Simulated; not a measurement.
Space group Ibam (No. 72). a = 5.839 Å, b = 10.841 Å, c = 5.514 Å, α = 90.00°, β = 90.00°, γ = 90.00°
```json
{"atom": "Be", "site": "4a", "symmetry": "222", "x": "0.0000", "y": "0.0000", "z": "0.2500"}
{"atom": "Br", "site": "8j", "symmetry": "..m", "x": "0.7047", "y": "0.6105", "z": "0.5000"}
```

Equation of state of this BeBr₂ structure (not necessarily the ground state), with shape and atoms relaxed at each volume where symmetry leaves them free. These are results of an electronic-structure code, DFT PBEsol, scalar-relativistic, plane waves, PAW, not measurements.

Cutoff 420 eV; k points 6×6×6 on the computed 6-atom cell (Γ-centred); Gaussian smearing, width 0.02 eV; no spin polarisation.

| V (Å³/atom) | E − E(largest V) (meV/atom) | P (GPa) | gap on mesh (eV) |
| --- | --- | --- | --- |
| 27.343 | 0.57 | 0.24 | 5.20 |
| 28.215 | -0.24 | 0.11 | 5.18 |
| 29.088 | -0.49 | 0.01 | 5.17 |
| 29.960 | -0.35 | -0.06 | 5.16 |
| 30.833 | 0.00 | -0.09 | 5.16 |

Q: Fit a third-order Birch–Murnaghan equation to E(V).

A: V0 = 29.15 Å³/atom, B0 = 2 GPa, B0' = 14.8. B0' is unusual or poorly fixed by this range.

The cell holds chains, and where no dispersion correction was added their binding is poorly described.

Wall times with 6 atoms in the input, where recorded: PBEsol cell relaxation, 15 s on one thread of Intel Xeon Platinum 8488C (Sapphire Rapids); PBEsol fixed-volume relaxation (4 runs), 32 to 36 s each on one thread of Arm Neoverse V2. The times give a sense of scale, and aren't a controlled comparison. The hosts were shared, so the times are rough. The program was a development build.
